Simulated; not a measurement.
**What is wrong with this input? (Zn$_{3}$CdS$_{4}$)**

The input below was meant for crystalline Zn$_{3}$CdS$_{4}$, with PBE, plane waves and PAW.

```yaml
crystal:
  lattice:
    - [5.51101202, 0.0, 0.0]
    - [0.0, 5.51101202, 0.0]
    - [0.0, 0.0, 5.51101202]
  atoms:
    - { symbol: Zn, position: [0.0, 0.5, 0.5] }
    - { symbol: Zn, position: [0.5, 0.0, 0.5] }
    - { symbol: Zn, position: [0.5, 0.5, 0.0] }
    - { symbol: Cd, position: [0.0, 0.0, 0.0] }
    - { symbol: S, position: [0.26268019, 0.26268019, 0.26268019] }
    - { symbol: S, position: [0.73731981, 0.73731981, 0.26268019] }
    - { symbol: S, position: [0.26268019, 0.73731981, 0.73731981] }
    - { symbol: S, position: [0.73731981, 0.26268019, 0.73731981] }
total_charge: 1
basis:
  ecutwfc: 420
kpoints:
  mp_grid: { grid: [6, 6, 6] }
hamiltonian:
  xc: pbe
scf:
  occupations: { method: fixed }
output:
  forces: true
  stress: true
  eigenvalues: true
```

Command:

```bash
dft run input.yaml --threads 2 --pin off --max-ram 4096MiB --backend cpu --events-out ev --progress --plain --runs-dir out
```

Output, shortened:

```text
Error: inconsistent input (scf.occupations.method, magnetization): a σ = 0 step fill (method: fixed, or a smearing width below the step floor) cannot realise an odd electron count (79) without a locked total moment — the per-k integer fill puts the same N_el/2 bands in each spin channel …
```

Problem. Which fault does the input hold?
A. A charge on a gapped cell under fixed occupations
B. Too few SCF iterations allowed
C. One k-point for a metal
D. A functional's name that the program doesn't know
E. An unconverged density accepted at the iteration limit

Solution. A. An odd number of electrons can't fill whole bands in two equal spin channels. The cure is a smearing, or a spin lock.

The change to the input:

```diff
 scf:
-  occupations: { method: fixed }
+  occupations: { method: gaussian, width: 0.05 }
```

The mended run converges, with a pressure of 1.28 GPa, no gap.

The mended run took 17 s on 2 threads of Arm Neoverse N1, on a shared host, peak memory 0.46 GiB.